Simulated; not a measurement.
# GaAs: what symmetry allows forces and stress to be

```
CELL_PARAMETERS angstrom
-0.02827 2.80025 2.84107
2.78295 0.00000 2.81280
2.81122 2.80025 -0.02827
ATOMIC_POSITIONS crystal
Ga 0.01769 0.98231 0.01769
As 0.73231 0.76769 0.73231
```

These are results of an electronic-structure code, DFT PBE, scalar-relativistic, plane waves, PAW, not measurements.

Settings: cutoff 420 eV, Γ-centred mesh 12×12×12 on the computed 2-atom cell, Gaussian smearing of 0.05 eV; no spin polarisation.

This distorted cell has space group C2, with 2 operations.

Without a calculation: in which directions can each atom feel a force?

A force must be left unchanged by every operation that keeps its atom in place, so it lies in the space that those operations leave fixed. Atoms that the group maps onto each other feel forces of one size.
```
atom site symmetry operations at the site equivalent to atom allowed force (Cartesian)
 Ga1              2                       2                   1   along (0.00, 1.00, 0.00)
 As2              2                       2                   2   along (0.00, 1.00, 0.00)
```

That leaves 2 independent force components of 6, tied by 1 condition that the forces sum to zero, so 1 remains. A relaxation in this cell that keeps the symmetry moves the atoms in these directions alone.

And the stress tensor?

It must be invariant under the point group, which leaves 4 independent components: yz, xy vanish.

Do the computed values obey this?

Yes. Forces (eV/Å):
```
Ga1  0.000 -1.687  0.000
As2  0.000  1.687  0.000
```

Stress (GPa, compression positive, xx yy zz yz xz xy): 5.40 4.07 4.80 0.00 -4.27 0.00. The program imposes the same operations on density, forces and stress, so this confirms the analysis and is no independent test of the calculation.

Run time: the PBE single point behind this (2 atoms in its input) needed 52 s of wall time on one thread (processor not recorded). The command was `dft run input.yaml --threads 1 --pin off --max-ram 1331MiB --backend cpu --events-out ev --progress --plain --runs-dir out`. The program was a development build.
